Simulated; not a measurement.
FeO2:

```
CELL_PARAMETERS angstrom
1.49585 0.86363 4.92114
-1.49585 0.86363 4.92114
0.00000 -1.72726 4.92114
ATOMIC_POSITIONS crystal
Fe 0.50000 0.50000 0.50000
O 0.23208 0.23208 0.23208
O 0.76792 0.76792 0.76792
```

The cell comes from a database or a generator and needn't be the stable form of this composition.

Base run:

```yaml
Program: an electronic-structure code
Functional: PBE
Potentials_or_basis: built-in PAW
Cutoff: "420 eV (not typed: the program's choice for these potentials)"
k_mesh: 10 × 10 × 10
Occupations: fermi-dirac, width 0.05 eV
Spin: no spin polarisation
```

Its results: band gap on the k mesh none (metal or under the smearing width); pressure -22.9 GPa; largest force 1.746 eV/Å.

**Question.** The run is repeated on the same cell with these changes: spin from no spin polarisation to collinear spin, ferromagnetic start. What comes out?

**Answer.** Band gap on the k mesh none (metal or under the smearing width); pressure -19.3 GPa; net moment 2.00 μB per cell; site moments Fe +1.75; O +0.04 μB; largest force 1.290 eV/Å.

Caveats: semilocal functionals often make such compounds metallic where correlation or magnetic order opens a gap, which also shifts bond lengths; forces of over 1 eV/Å show positions far from the minimum, so gaps and moduli don't describe the material at rest; a cell with one magnetic atom can't hold antiferromagnetic order, which such compounds often take (some runs).

Cost: of two timed runs behind this (PBE single point; inputs of 3 atoms), the shorter took 1.1 s of wall time and the longer 5.5 s, on 2 threads of Intel Xeon 6975P-C (Granite Rapids). Launch command: `dft run input.yaml --threads 2 --pin off --max-ram 5632MiB --backend cpu --events-out ev --progress --plain --runs-dir out`. The hosts were shared, and the program was a development build.
